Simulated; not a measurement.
# WN2: the cost of one run

Program: an electronic-structure code. Level of theory: DFT PBE+D3(BJ), scalar-relativistic, plane waves, PAW. These are calculated values, not measurements.

5 further runs of the same task are left out: 5 set aside as unsound or not needed.

## (1) The system as given

The structure is trigonal, space group R-3m (No. 166). Conventional cell: a = 3.006 Å, b = 3.006 Å, c = 14.221 Å, α = 90.00°, β = 90.00°, γ = 120.00°. W (site symmetry -3m) has 6 N at 2.02 Å as nearest neighbours. N (site symmetry 3m) has 3 W at 2.02 Å as nearest neighbours.

Coordinates:

```cif
data_structure
_symmetry_space_group_name_H-M 'P 1'
_symmetry_Int_Tables_number 1
_cell_length_a 5.0481
_cell_length_b 5.0481
_cell_length_c 5.0481
_cell_angle_alpha 34.643
_cell_angle_beta 34.643
_cell_angle_gamma 34.643
_cell_volume 37.09
loop_
_atom_site_label
_atom_site_type_symbol
_atom_site_fract_x
_atom_site_fract_y
_atom_site_fract_z
_atom_site_occupancy
W1 W 0.00000 0.00000 0.00000 1
N1 N 0.26017 0.26017 0.26017 1
N2 N 0.73983 0.73983 0.73983 1
```

This cell was relaxed beforehand with the same method: volume 12.36 Å³/atom, gap on the mesh 0.13 eV.

## (2) The reference run

Input file input.yaml:

```yaml
crystal:
  lattice:
    - [1.5029797171, 0.8677457442, 4.7404327664]
    - [-1.5029797171, 0.8677457442, 4.7404327664]
    - [0.0, -1.7354914885, 4.7404327664]
  atoms:
    - { symbol: W, position: [0.0, 0.0, 0.0] }
    - { symbol: "N", position: [0.2601650517, 0.2601650517, 0.2601650517] }
    - { symbol: "N", position: [0.7398349483, 0.7398349483, 0.7398349483] }
basis:
  ecutwfc: 420
kpoints:
  mp_grid: { grid: [12, 12, 12] }
hamiltonian:
  xc: pbe
  dispersion: d3bj
scf:
  occupations: { method: gaussian, width: 0.01 }
output:
  forces: true
  stress: true
  eigenvalues: true
elastic:
  mode: relaxed_ion
  stencil: two_point
```

This input was run earlier.

## (3) Changed: k mesh shifted by half a step

Input file input.yaml:

```yaml
crystal:
  lattice:
    - [1.5029797171, 0.8677457442, 4.7404327664]
    - [-1.5029797171, 0.8677457442, 4.7404327664]
    - [0.0, -1.7354914885, 4.7404327664]
  atoms:
    - { symbol: W, position: [0.0, 0.0, 0.0] }
    - { symbol: "N", position: [0.2601650517, 0.2601650517, 0.2601650517] }
    - { symbol: "N", position: [0.7398349483, 0.7398349483, 0.7398349483] }
basis:
  ecutwfc: 420
kpoints:
  mp_grid: { grid: [12, 12, 12], shift: [0.5, 0.5, 0.5] }
hamiltonian:
  xc: pbe
  dispersion: d3bj
scf:
  occupations: { method: gaussian, width: 0.01 }
output:
  forces: true
  stress: true
  eigenvalues: true
elastic:
  mode: relaxed_ion
  stencil: two_point
```

On the command line:

```
> dft run input.yaml --threads 1 --pin off --max-ram 3072MiB --backend cpu --events-out ev --progress --plain --runs-dir out
```

What time and memory should one allow on 1 thread of Intel Xeon Platinum 8488C (Sapphire Rapids), shared host?

About 3.5 min, with a peak of 0.65 GiB.
